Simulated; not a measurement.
# ZrSe₂: a line through a two-coordinate scan

How does the energy of ZrSe2 (P-3m1, No. 164; 3 atoms in the cell) vary with c/a of the conventional cell, at volume per atom = 22.37 Å³?

The COD entry's cell or inner coordinates are ideal or old and differ from later refinements, so a difference from it is no clean test against experiment.

Computed with an electronic-structure code (DFT PBE+D3(BJ), scalar-relativistic, plane waves, PAW, unless a step's input says otherwise).

20 further runs of the same task are left out: 20 set aside as unsound or not needed.

## (1) The starting structure

It takes space group P-3m1 (No. 164, trigonal). Conventional cell: a = 3.736 Å, b = 3.736 Å, c = 6.035 Å, α = 90.00°, β = 90.00°, γ = 120.00°. Zr (site symmetry -3m) is surrounded by 6 Se at 2.68 Å. Se (site symmetry 3m) is surrounded by 3 Zr at 2.68 Å.

Structure file:

```cif
data_structure
_symmetry_space_group_name_H-M 'P 1'
_symmetry_Int_Tables_number 1
_cell_length_a 3.7361
_cell_length_b 3.7361
_cell_length_c 6.0353
_cell_angle_alpha 90.000
_cell_angle_beta 90.000
_cell_angle_gamma 120.000
_cell_volume 72.96
loop_
_atom_site_label
_atom_site_type_symbol
_atom_site_fract_x
_atom_site_fract_y
_atom_site_fract_z
_atom_site_occupancy
Zr1 Zr 0.00000 0.00000 0.00000 1
Se1 Se 0.33333 0.66667 0.26481 1
Se2 Se 0.66667 0.33333 0.73519 1
```


## (2) The scan

The energy is mapped over volume and the cell's shape.

The axes are (1) volume per atom: 7 values from 21.40 to 27.24 Å³; (2) c/a of the conventional cell: 7 values from 1.491 to 1.750.

Nothing else is relaxed (fractional coordinates fixed). Energies count from the relaxed crystal. Points are written as (first, second).

## (3) The run at (22.37 Å³, 1.491)

input.yaml reads:

```yaml
crystal:
  lattice:
    - [3.7321186623, 0.0, 0.0]
    - [-1.8660593311, 3.2321095715, 0.0]
    - [0.0, 0.0, 5.5642157136]
  atoms:
    - { symbol: Zr, position: [0.0, 0.0, 0.0] }
    - { symbol: Se, position: [0.3333333333, 0.6666666667, 0.2648050718] }
    - { symbol: Se, position: [0.6666666667, 0.3333333333, 0.7351949282] }
basis:
  ecutwfc: 420
kpoints:
  mp_grid: { grid: [15, 15, 8] }
hamiltonian:
  xc: pbe
  pseudopotentials: { kind: paw, paw: { folder: soft_1 } }
  dispersion: d3bj
scf:
  occupations: { method: gaussian, width: 0.15 }
output:
  forces: true
  stress: true
  eigenvalues: true
```

On the command line:

```sh
dft run input.yaml --threads 1 --pin off --max-ram 2048MiB --backend cpu --events-out ev --progress --plain --runs-dir out
```

What it wrote, cut to the lines that bear on the results:

```text
Warning: RAYON_NUM_THREADS=1 ignored (pool sized by the plan → 1); use --threads N
[...]
Pseudopotentials: kind: paw
Pseudopotential: Zr, paw, valence charge 12, recommended cutoff 420 eV (normal), <dir>
Pseudopotential: Se, paw, valence charge 16, recommended cutoff 420 eV (normal), <dir>
Functional definition: PBE
[...]
Crystal: 3 atoms, lattice volume = 67.119 Å³
Basis set: ecut = 420 eV, 1303 PW (Γ), exchange–correlation on 50×50×80 points (8 copies of the dense FFT grid, shifted against one another)
Bands: 27, of which v1, the nominal top of the filled ones, is band 22 counted from 1 (21 counted from 0)
Symmetry: 12 space group operations
Space group: P-3m1 (ITA 164), of the structure as read, at distance tolerance 4.1e-5 Å
k-points: 192 of 1800
[...]
SCF iter   1: F=—  HF=-15129.948424 eV  |F-HF|=—  |Δ(HF+E_count)|=         —  Δρ=8.59e-2  dr2=1.80e1  ethr=3.10e-3  ⟨swp⟩=5.5  Hψ=21854  notcnv=0
[...]
SCF iter  10: F=-15127.057594 eV  HF=-15127.057594 eV  |F-HF|=6.77e-8  |Δ(HF+E_count)|=   4.67e-7  Δρ=1.05e-5  dr2=8.34e-8  ethr=2.27e-10  ⟨swp⟩=4.8  Hψ=23347  notcnv=0
[...]
SCF converged after 10 iterations
Free energy (F): -15127.057594 eV
[...]
E sigma→0 (E₀):  -15127.056469 eV
Entropy (-TS):   -0.002251 eV (-0.750 meV/atom)
Fermi energy:    10.956872 eV
[...]
--- Forces (eV/Å), atoms counted from 1 ---
  atom   1  Zr    -0.00000000    -0.00000000     0.00000000
  atom   2  Se    -0.00000000     0.00000000     1.16427976
  atom   3  Se     0.00000000    -0.00000000    -1.16427976
[...]
--- Stress (GPa, compression-positive) ---
        6.320188       0.000000      -0.000000
        0.000000       6.320188       0.000000
       -0.000000       0.000000      12.043128
  P = ⅓ Tr σ = 8.2278 GPa (82.278 kbar)
--- Band table (eV; the first three rows and the last of 192) ---
  k-point 0: bands = ["-38.6452", "-36.4802", "-36.4802", "-36.4788", "-36.4788", "-36.4744", "-36.4743", "-36.4670", "-36.4670", "-36.4669", "-36.4669", "-16.7705", "-16.6287", "-16.6287", "-3.2636", "-1.3315", "5.2143", "7.3880", "7.3880", "10.5250", "10.5250", "11.1712", "11.6079", [...]
[...]
```

It took 13 s on 1 thread of Intel Xeon Platinum 8488C (Sapphire Rapids), shared host; peak memory 0.58 GiB.

That is 69 meV/atom from the zero.

## (4) Variant: mp_grid.shift [0.5, 0.5, 0.5], eigensolver.kind davidson, ecutwfc left out

input.yaml: that of step 3 with these lines changed.

```diff
@@ -9,6 +9,4 @@
     - { symbol: Se, position: [0.6666666667, 0.3333333333, 0.7351949282] }
-basis:
-  ecutwfc: 420
 kpoints:
-  mp_grid: { grid: [15, 15, 8] }
+  mp_grid: { grid: [15, 15, 8], shift: [0.5, 0.5, 0.5] }
 hamiltonian:
@@ -19,5 +17,6 @@
   occupations: { method: gaussian, width: 0.15 }
+  eigensolver: { kind: davidson }
 output:
   forces: true
+  eigenvalues: true
   stress: true
-  eigenvalues: true
```

On the command line:

```sh
dft run input.yaml --threads 1 --pin off --max-ram 2048MiB --backend cpu --events-out ev --progress --plain --runs-dir out
```

What it wrote, cut to the lines that bear on the results:

```text
Warning: crystal.symmetry: narrowed to the stabiliser of the k-point mesh — unitary ops 12 → 4; excluded 8 operations that carry a point of the 15×15×8 mesh (shift [0.5, 0.5, 0.5]) off the mesh (the run samples exactly the mesh kpoints.mp_grid names, as under crystal.symmetry.detect: [...]
Warning: RAYON_NUM_THREADS=1 ignored (pool sized by the plan → 1); use --threads N
[...]
[... 4 set-up lines as earlier in the session ...]
[...]
Crystal: 3 atoms, lattice volume = 67.119 Å³
Basis set: ecut = 420 eV, 1303 PW (Γ), exchange–correlation on 50×50×80 points (8 copies of the dense FFT grid, shifted against one another)
Bands: 27, of which v1, the nominal top of the filled ones, is band 22 counted from 1 (21 counted from 0)
Symmetry: 4 space group operations
k-points: 480 of 1800
[...]
SCF iter   1: F=—  HF=-15129.799050 eV  |F-HF|=—  |Δ(HF+E_count)|=         —  Δρ=8.52e-2  dr2=1.77e1  ethr=1.00e-1  ⟨swp⟩=4.1  Hψ=32781  notcnv=0
[...]
SCF iter  11: F=-15127.057276 eV  HF=-15127.057276 eV  |F-HF|=3.13e-9  |Δ(HF+E_count)|=   8.47e-8  Δρ=4.33e-6  dr2=1.18e-8  ethr=2.75e-10  ⟨swp⟩=3.1  Hψ=26811  notcnv=0
the search or the solves at the SCF's close seem to have found levels that the self-consistency loop had missed (the run counts 1). By its estimate they hold under 1e-12 electrons; where the run keeps them, the occupations were computed again with them
[...]
SCF converged after 11 iterations
Free energy (F): -15127.057276 eV
[...]
E sigma→0 (E₀):  -15127.055831 eV
Entropy (-TS):   -0.002889 eV (-0.963 meV/atom)
Fermi energy:    10.967922 eV
[...]
--- Forces (eV/Å), atoms counted from 1 ---
  atom   1  Zr     0.00000000     0.00000000     0.00000000
  atom   2  Se    -0.00023072     0.00013321     1.16526633
  atom   3  Se     0.00023072    -0.00013321    -1.16526633
[...]
--- Stress (GPa, compression-positive) ---
        6.322119       0.001151      -0.001546
        0.001151       6.323449       0.000893
       -0.001546       0.000893      12.037078
  P = ⅓ Tr σ = 8.2275 GPa (82.275 kbar)
--- Band table (eV; the first three rows and the last of 480) ---
[... band rows left out ...]
[...]
```

Wall time 45 s (1 thread of Intel Xeon Platinum 8488C (Sapphire Rapids), shared host); peak memory 0.75 GiB.

```
    run     ending  energy change  pressure (GPa)  gap (eV)  force (eV/Å)  cycles  time
 step 3  converged              0             8.2      0.00          1.16      10  13 s
variant  converged  +0.1 meV/atom             8.2      0.00          1.17      11  45 s
```

Changing the k-point mesh and solver leaves the energy as it was (+0.1 meV/atom). Cost: 11 SCF cycles against 10, 45 s against 13 s.

## (5) Point (22.37 Å³, 1.531)

input.yaml: that of step 3 with these lines changed.

```diff
@@ -2,5 +2,5 @@
   lattice:
-    - [3.7321186623, 0.0, 0.0]
-    - [-1.8660593311, 3.2321095715, 0.0]
-    - [0.0, 0.0, 5.5642157136]
+    - [3.6990044551, 0.0, 0.0]
+    - [-1.8495022275, 3.2034318268, 0.0]
+    - [0.0, 0.0, 5.6642855221]
   atoms:
```

On the command line:

```sh
dft run input.yaml --threads 1 --pin off --max-ram 2048MiB --backend cpu --events-out ev --progress --plain --runs-dir out
```

What it wrote, cut to the lines that bear on the results:

```text
[...]
SCF converged after 10 iterations
Free energy (F): -15127.093692 eV
[...]
E sigma→0 (E₀):  -15127.092584 eV
Entropy (-TS):   -0.002216 eV (-0.739 meV/atom)
Fermi energy:    10.859320 eV
[...]
--- Forces (eV/Å), atoms counted from 1 ---
  atom   1  Zr     0.00000000    -0.00000000    -0.00000000
  atom   2  Se     0.00000000     0.00000000     1.13334175
  atom   3  Se    -0.00000000    -0.00000000    -1.13334175
[...]
--- Stress (GPa, compression-positive) ---
        6.958929       0.000000       0.000000
        0.000000       6.958929      -0.000000
        0.000000      -0.000000      10.882210
  P = ⅓ Tr σ = 8.2667 GPa (82.667 kbar)
--- Band table (eV; the first three rows and the last of 192) ---
  k-point 0: bands = ["-38.6254", "-36.5042", "-36.5042", "-36.5029", "-36.5029", "-36.4988", "-36.4986", "-36.4904", "-36.4904", "-36.4903", "-36.4903", "-16.7565", "-16.6037", "-16.6037", "-3.2702", "-1.4181", "5.1748", "7.4898", "7.4898", "10.5679", "10.5679", "11.0461", "11.6286", [...]
[...]
```

Wall time 13 s (1 thread of Intel Xeon Platinum 8488C (Sapphire Rapids), shared host); peak memory 0.56 GiB.

Energy on the map's scale: 57 meV/atom.

## (6) A further run, with the input changed

input.yaml: that of step 5 with these lines changed.

```diff
@@ -19,5 +19,7 @@
   occupations: { method: gaussian, width: 0.15 }
+  convergence: { dr2_threshold: 0.0 }
+  max_iter: 60
 output:
   forces: true
+  eigenvalues: true
   stress: true
-  eigenvalues: true
```

On the command line:

```sh
dft run input.yaml --threads 1 --pin off --max-ram 2048MiB --backend cpu --events-out ev --progress --plain --runs-dir out
```

What it wrote:

```text
Error: invalid value for `scf.convergence.dr2_threshold`: must be finite and > 0; got 0 eV
```

It took 0.02 s on 1 thread of Intel Xeon Platinum 8488C (Sapphire Rapids), shared host; peak memory 0.042 GiB.

## (7) Diagnosis

The program refused the input before any cycle. It says: «invalid value for `scf.convergence.dr2_threshold`: must be finite and > 0; got 0 eV»

Look at the input: scf.convergence.dr2_threshold is 0.0. A value lies outside the range that the key allows.

Fix: delete scf.convergence.dr2_threshold (the default then holds).

## (8) Grid point (22.37 Å³, 1.573)

input.yaml: that of step 5 with these lines changed.

```diff
@@ -2,5 +2,5 @@
   lattice:
-    - [3.6990044551, 0.0, 0.0]
-    - [-1.8495022275, 3.2034318268, 0.0]
-    - [0.0, 0.0, 5.6642855221]
+    - [3.6661799817, 0.0, 0.0]
+    - [-1.8330899908, 3.175004999, 0.0]
+    - [0.0, 0.0, 5.7661678752]
   atoms:
```

On the command line:

```sh
dft run input.yaml --threads 1 --pin off --max-ram 2048MiB --backend cpu --events-out ev --progress --plain --runs-dir out
```

What it wrote, cut to the lines that bear on the results:

```text
[...]
SCF converged after 11 iterations
Free energy (F): -15127.115860 eV
[...]
E sigma→0 (E₀):  -15127.114714 eV
Entropy (-TS):   -0.002293 eV (-0.764 meV/atom)
Fermi energy:    10.761106 eV
[...]
--- Forces (eV/Å), atoms counted from 1 ---
  atom   1  Zr     0.00000000     0.00000000     0.00000000
  atom   2  Se    -0.00000000    -0.00000000     1.07888399
  atom   3  Se     0.00000000     0.00000000    -1.07888399
[...]
--- Stress (GPa, compression-positive) ---
        7.630317       0.000000       0.000000
        0.000000       7.630317       0.000000
        0.000000       0.000000       9.625002
  P = ⅓ Tr σ = 8.2952 GPa (82.952 kbar)
--- Band table (eV; the first three rows and the last of 192) ---
  k-point 0: bands = ["-38.6041", "-36.5261", "-36.5261", "-36.5250", "-36.5250", "-36.5211", "-36.5208", "-36.5118", "-36.5118", "-36.5116", "-36.5116", "-16.7410", "-16.5762", "-16.5762", "-3.2767", "-1.5034", "5.1406", "7.6002", "7.6002", "10.6188", "10.6188", "10.9143", "11.6548", [...]
[...]
```

Run time: 13 s. Hardware: 1 thread of Intel Xeon Platinum 8488C (Sapphire Rapids), shared host; peak memory 0.58 GiB.

On the map this point reads 49 meV/atom.

(Continued in part 2 of 2.)
